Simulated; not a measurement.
The system is NaNiO2.

```
Ni Na O
1.0
     2.66500   -1.43000    0.00000
     2.66500    1.43000    0.00000
    -1.95766    0.00000    5.23600
Ni Na O
1 1 2
Cartesian
  0.0000 0.0000 0.0000
  1.6862 0.0000 2.6180
  3.4469 0.0000 1.0734
  -0.0746 0.0000 4.1626
```

- Program: an electronic-structure code
- Task: relaxation of cell and atoms
- Functional: revPBE
- Dispersion: D3(BJ)
- Potentials or basis: built-in PAW
- Cutoff: 420 eV (not typed: the program's choice for these potentials)
- k mesh: 11 × 11 × 5
- Occupations: fermi-dirac, width 0.05 eV
- Spin: collinear spin, ferromagnetic start
- Starting moments: [1.0, 0.0, 0.0, 0.0] μB

At the start: volume 9.98 Å³/atom.

Q: How do energy, volume and symmetry change on relaxing?

A: It ends after 9 steps and the volume is 9.90 Å³/atom (-0.8 %); space group C2/m (No. 12, to 0.05 Å); moment 1.00 μB per cell.

The path:
| step | energy change (eV) | largest force (eV/Å) | volume (Å³) |
| --- | --- | --- | --- |
| 1 | 0.0000 | 0.8663 | 39.91 |
| 2 | -0.0361 | 0.4310 | 39.77 |
| 3 | -0.0493 | 0.0582 | 39.46 |
| 4 | -0.0501 | 0.0452 | 39.53 |
| 5 | -0.0507 | 0.0053 | 39.60 |
| 6 | -0.0507 | 0.0002 | 39.60 |
| 7 | -0.0497 | 0.0002 | 39.60 |
| 8 | -0.0497 | 0.0004 | 39.59 |
| 9 | -0.0497 | 0.0003 | 39.59 |

Final structure:
```
Ni Na O
1.0
     2.68928   -1.42203    0.00301
     2.68928    1.42203    0.00301
    -1.96958    0.00000    5.17408
Ni Na O
1 1 2
Direct
  0.00000 0.00000 0.00000
  0.50000 0.50000 0.50000
  0.71364 0.71364 0.19743
  0.28636 0.28636 0.80257
```

Caveat: the plane-wave basis is chosen anew once the cell has moved, so the energies of steps on either side of that aren't comparable; the pressure holds a Pulay correction of +0.6 GPa for the finite cutoff; a cell with one magnetic atom can't hold antiferromagnetic order, which such compounds often take; the PAW data sets come from PBE, with cores solved anew for the run's functional, which leaves a small shift of forces and pressure.

Cost: the revPBE+D3(BJ) cell relaxation behind this (4 atoms in its input) took 37 s on 2 threads of Intel Xeon 6975P-C (Granite Rapids), with a peak memory of 0.6 GiB. The command was `dft run input.yaml --threads 2 --pin off --max-ram 5632MiB --backend cpu --events-out ev --progress --plain --runs-dir out`. The host was shared, so the time is rough. The program was a development build.
